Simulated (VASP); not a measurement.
Runs of VASP 6.6.1 on ZrPbO3. The structure is cubic, space group Pm-3m (No. 221). The conventional cell has a = 4.174 Å, b = 4.174 Å, c = 4.174 Å, α = 90.00°, β = 90.00°, γ = 90.00°. Around Zr (site symmetry m-3m) lie 6 O at 2.09 Å. Around Pb (site symmetry m-3m) lie 12 O at 2.95 Å. Around O (site symmetry 4/mmm) lie 2 Zr at 2.09 Å. The cell is a database's computed one.

| cell | gap on the mesh (eV) | pressure (GPa) |
| --- | --- | --- |
| Pm-3m, 14.54 Å³/atom | (b) | 1.6 |
| Pm-3m, 15.28 Å³/atom | (a) | -5.7 |
| Pm-3m, 16.03 Å³/atom | (c) | -11.3 |
| Pm-3m, 13.79 Å³/atom | 2.46 | 11.3 |

Alike in all rows: task single point; level PBE; potentials or basis VASP PAW PBE potentials, release 64 (Zr_sv, Pb_d, O); no spin polarisation; k mesh 4 × 4 × 4; cutoff (eV) 520; smearing gaussian 0.01 eV.

Problem. Fill in the values left out.

Solution. (a) 2.21; (b) 2.35; (c) 2.07.

Caveats: spin-orbit coupling is left out, which as a rule narrows the gap of such compounds by several tenths of an eV.

A k mesh can miss the band edges, and the runs leave out spin-orbit coupling on Pb, Zr.

Timing: 4 timed runs behind this (PBE single point; inputs of 5 atoms) took 16 to 45 s of wall time each, on one MPI rank of Intel Xeon Platinum 8259CL (Skylake/Cascade Lake). Launch command: `mpirun -np 1 vasp_std > vasp.out`. The hosts were shared, so the times are rough.
